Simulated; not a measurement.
Computed with DFT, PBE, all-electron PAW with datasets made for the crystal, scalar-relativistic.

Fixed geometries (conventional cell, sites, source; prototypes and MP cells may be hypothetical) and settings:

Cs2O: R-3m, a = 4.26 Å, b = 4.26 Å, c = 18.99 Å, α = 90.00°, β = 90.00°, γ = 120.00°; Cs 6c (0.000 0.000 0.256), O 3a (0.000 0.000 0.000); COD 9009127, reported; 7×7×7 k mesh, smearing 0.01 eV, no spin
Ga2O3: P-3m1, a = 3.02 Å, b = 3.02 Å, c = 7.52 Å, α = 90.00°, β = 90.00°, γ = 120.00°; Ga 2d (0.333 0.667 0.188), O 1a (0.000 0.000 0.000), O 2d (0.333 0.667 0.713); La2O3 type, relaxed by us; 11×11×7 k mesh, smearing 0.08 eV, no spin
NiO2: R-3m, a = 2.80 Å, b = 2.80 Å, c = 20.92 Å, α = 90.00°, β = 90.00°, γ = 120.00°; Ni 3a (0.000 0.000 0.000), O 6c (0.667 0.333 0.955); MP-relaxed cell mp-35925; 11×11×11 k mesh, smearing 0.03 eV, no spin

Small gradients in metals are mesh-sensitive.

Spin–orbit coupling is left out, though it moves levels of the heavy atoms by tenths of an eV or more.

The table gives Vzz at O.

| compound | Vzz | site symmetry |
| --- | --- | --- |
| Cs2O (R-3m) | 0.28×10²¹ V/m² | -3m |
| Ga2O3 (P-3m1, site a) | -1.04×10²¹ V/m² | -3m. |
| Ga2O3 (P-3m1, site d) | -6.84×10²¹ V/m² | 3m. |
| NiO2 (R-3m) | -3.41×10²¹ V/m² | 3m |

Timing: 3 timed runs behind this (inputs of 3 to 5 atoms) took 22 to 55 s of wall time each, on 1 to 2 threads of Intel Xeon 6975P-C (Granite Rapids), where recorded. Launch command of the longest: `dft run input.yaml --threads 1 --pin off --max-ram 4096MiB --backend cpu --events-out ev --progress --plain --runs-dir out`. Some hosts were shared, and the program was a development build.
